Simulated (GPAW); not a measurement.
# Sr3SnO: equation of state with mBEEF

Sr3SnO:

```
Sn Sr O
1.0
     5.12000    0.00000    0.00000
     0.00000    5.12000    0.00000
     0.00000    0.00000    5.12000
Sn Sr O
1 3 1
Direct
  0.00000 0.00000 0.00000
  0.50000 0.50000 0.00000
  0.00000 0.50000 0.50000
  0.50000 0.00000 0.50000
  0.50000 0.50000 0.50000
```

| Quantity | Value |
| --- | --- |
| Program | GPAW 26.7.0 |
| Task | equation of state |
| Functional | mBEEF |
| Potentials or basis | GPAW PAW data sets (gpaw-data 1.2.1) |
| Cutoff | 800 eV |
| Basis | pw |
| k mesh | 4 × 4 × 4 |
| Occupations | fermi-dirac, width 0.05 eV |
| Spin | no spin polarisation |
| Maxiter | 150 |
| Eos scales | [0.94, 0.96, 0.98, 1.0, 1.02, 1.04, 1.06] |

```yaml
Equilibrium_volume: "27.75 Å³/atom (rough: see the caveat)"
Bulk_modulus: 46 GPa (rough)
```

Energy against volume, from the lowest point:
| volume (Å³/atom) | energy (meV/atom) |
| --- | --- |
| 25.233 | 38.21 |
| 25.770 | 22.75 |
| 26.307 | 11.59 |
| 26.844 | 4.30 |
| 27.380 | 0.55 |
| 27.917 | 0.00 |
| 28.454 | 2.34 |

It took 23 min on 1 thread of Arm Neoverse V2 (shared host), peak memory 1.3 GiB.

Caveat: the PAW data sets were made with another functional, which shifts forces and pressure a little.
